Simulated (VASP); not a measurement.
Crystal: TiRh3.

```
CELL_PARAMETERS angstrom
3.82597 0.00000 0.00000
0.00000 3.82597 0.00000
0.00000 0.00000 3.82597
ATOMIC_POSITIONS crystal
Ti 0.00000 0.00000 0.00000
Rh 0.50000 0.50000 0.00000
Rh 0.50000 0.00000 0.50000
Rh 0.00000 0.50000 0.50000
```

The cell comes from a database or a generator and needn't be the stable form of this composition.

```yaml
Program: VASP 6.6.1
Task: relaxation of cell and atoms
Functional: PBE
Potentials_or_basis: VASP PAW PBE potentials, release 64 (Ti_sv, Rh_pv)
Cutoff: 600 eV
k_mesh: 4 × 4 × 4
Occupations: gaussian, width 0.1 eV
Spin: no spin polarisation
```

At the start: pressure 3.9 GPa; volume 14.00 Å³/atom.

How do energy, volume and symmetry change on relaxing?

Over 3 steps the energy falls by 2.7 meV/atom and the volume is 14.23 Å³/atom (+1.6 %); space group Pm-3m (No. 221, to 0.05 Å).

Step by step:
| step | energy change (eV) | largest force (eV/Å) | pressure (GPa) | volume (Å³) |
| --- | --- | --- | --- | --- |
| 1 | 0.0000 | 0.0000 | 3.86 | 56.00 |
| 2 | 0.0314 | 0.0000 | -6.95 | 58.78 |
| 3 | -0.0107 | 0.0000 | -0.04 | 56.92 |

Final structure:
```cif
data_structure
_symmetry_space_group_name_H-M 'P 1'
_symmetry_Int_Tables_number 1
_cell_length_a 3.8466
_cell_length_b 3.8466
_cell_length_c 3.8466
_cell_angle_alpha 90.000
_cell_angle_beta 90.000
_cell_angle_gamma 90.000
_cell_volume 56.92
loop_
_atom_site_label
_atom_site_type_symbol
_atom_site_fract_x
_atom_site_fract_y
_atom_site_fract_z
_atom_site_occupancy
Ti1 Ti 0.00000 0.00000 0.00000 1
Rh1 Rh 0.50000 0.50000 0.00000 1
Rh2 Rh 0.50000 0.00000 0.50000 1
Rh3 Rh 0.00000 0.50000 0.50000 1
```

Caveat: the k mesh is coarse (spacing up to 0.41 Å⁻¹), so the values aren't converged.

Timing: the PBE cell relaxation behind this (4 atoms in its input) took 46 s of wall time on one MPI rank of AMD EPYC 9R45 (Zen 5). Command: `mpirun -np 1 vasp_std > vasp.out`. The host was shared, so the time is rough.
